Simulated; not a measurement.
Input and command of a calculation (plane waves; scalar-relativistic PAW potentials unless the input names others):

```yaml
crystal:
  lattice:
    - [0.0, -3.4544872688, -4.9594442701]
    - [0.0, 3.6676602817, -5.1102763826]
    - [5.2113002806, -1.7272436344, -2.479722135]
  atoms:
    - { symbol: Tl, position: [0.8333333333, 0.5, 0.3333333333] }
    - { symbol: Tl, position: [0.6666666667, 0.0, 0.6666666667] }
    - { symbol: Tl, position: [0.5, 0.5, 0.0] }
    - { symbol: Tl, position: [0.3333333333, 0.0, 0.3333333333] }
    - { symbol: Tl, position: [0.1666666667, 0.5, 0.6666666667] }
    - { symbol: Tl, position: [0.0, 0.0, 0.0] }
basis:
  ecutwfc: 420
kpoints:
  mp_grid: { grid: [8, 6, 8] }
hamiltonian:
  xc: pbe
scf:
  occupations: { method: gaussian, width: 0.1 }
  max_iter: 1
output:
  forces: true
  eigenvalues: true
  stress: true
```

```bash
dft run input.yaml --threads 1 --pin off --max-ram 2560MiB --backend cpu --events-out ev --progress --plain --runs-dir out
```

Abridged log:
```
Basis set: ecut = 420 eV, 3647 PW (Γ), exchange–correlation on 90×90×90 points (8 copies of the dense FFT grid, shifted against one another)
Bands: 47, of which v1, the nominal top of the filled ones, is band 39 counted from 1 (38 counted from 0)
Symmetry: 24 space group operations
k-points: 114 of 384
SCF iter   1: F=—  HF=-68664.806318 eV  |F-HF|=—  |Δ(HF+E_count)|=         —  Δρ=7.47e-4  dr2=1.15e-3  ethr=1.77e-3  ⟨swp⟩=4.1  Hψ=49077  notcnv=0
```

Question: What should be changed?

Answer: The fault is too few SCF iterations (scf.max_iter: not typed → 1, the first being the value of the sound run). Setting it back cures it. The log, from which this was withheld above, says: «Error: did not converge after 1 iterations: dr2 = 1.15e-3 (threshold 1.00e-7), under the density mixer `msr1`, which `scf.mixing.algorithm: auto` chose by the deck's other keys (type `scf.mixing.algorithm: msr1` to keep it); raise `scf.max_iter`, which need not help a stalled SCF, or adjust the mixing (`scf.mixing`) or, under a smearing, its width (`scf.occupations.width` …» The run stopped without converging. A reference run on usual settings, whose relaxation ended at this geometry, converged, and the end of its own relaxation has pressure 0.01 GPa, largest force 0.000 eV/Å, no gap on the mesh.

It took 8.8 s on 1 thread of Intel(R) Xeon(R) 6975P-C (Granite Rapids), with other jobs on the host, peak memory 0.87 GiB.